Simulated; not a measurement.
Input of a run:

File input.yaml:

```yaml
crystal:
  lattice:
    - [2.97732247, 0.0, 0.0]
    - [0.0, 2.97732247, 0.0]
    - [0.0, 0.0, 2.97732247]
  atoms:
    - { symbol: Rh, position: [0.5, 0.5, 0.5] }
    - { symbol: Al, position: [0.0, 0.0, 0.0] }
hamiltonian:
  xc: pbesol
  pseudopotentials: { kind: paw }
kpoints:
  mp_grid: { grid: [9, 9, 9] }
scf:
  occupations: { method: fermi_dirac, width: 0.05 }
output:
  forces: true
  stress: true
  eigenvalues: true
relax:
  f_tol: 0.01
  max_steps: 40
  cell: { stress_tol: 0.05, p_target: 5.0 }
```

Potentials or basis: built-in PAW.

Run with:

```console
$ dft run input.yaml --threads 2 --pin off --max-ram 5632MiB --backend cpu --events-out ev --progress --plain --runs-dir out
```

Q: Predict the band gap on the k mesh.

A: None (metal or under the smearing width).

Q: Predict the space group after relaxing (to 0.05 Å).

A: Pm-3m (No. 221).

Q: What does it give for the relaxed volume?

A: 12.83 Å³/atom.

Q: Predict the relaxed cell.

A: a = 2.950 Å, b = 2.950 Å, c = 2.950 Å, α = 90.00°, β = 90.00°, γ = 90.00°.

Step by step:
```csv
step,energy change (eV),largest force (eV/Å),volume (Å³)
1,0.0000,0.0000,26.39
2,0.0140,0.0000,25.49
3,0.0077,0.0000,25.67
4,0.0079,0.0000,25.66
5,0.0082,0.0000,25.66
```

Caveat: the plane-wave basis is chosen anew once the cell has moved, so the energies of steps on either side of that aren't comparable; the PAW data sets come from PBE, with cores solved anew for the run's functional, which leaves a small shift of forces and pressure.

The PBEsol cell relaxation behind this (2 atoms in its input) took 3 s of wall time on 2 threads of Arm Neoverse V1, with a peak memory of 0.28 GiB. The host was shared with other jobs. The program was a development build.
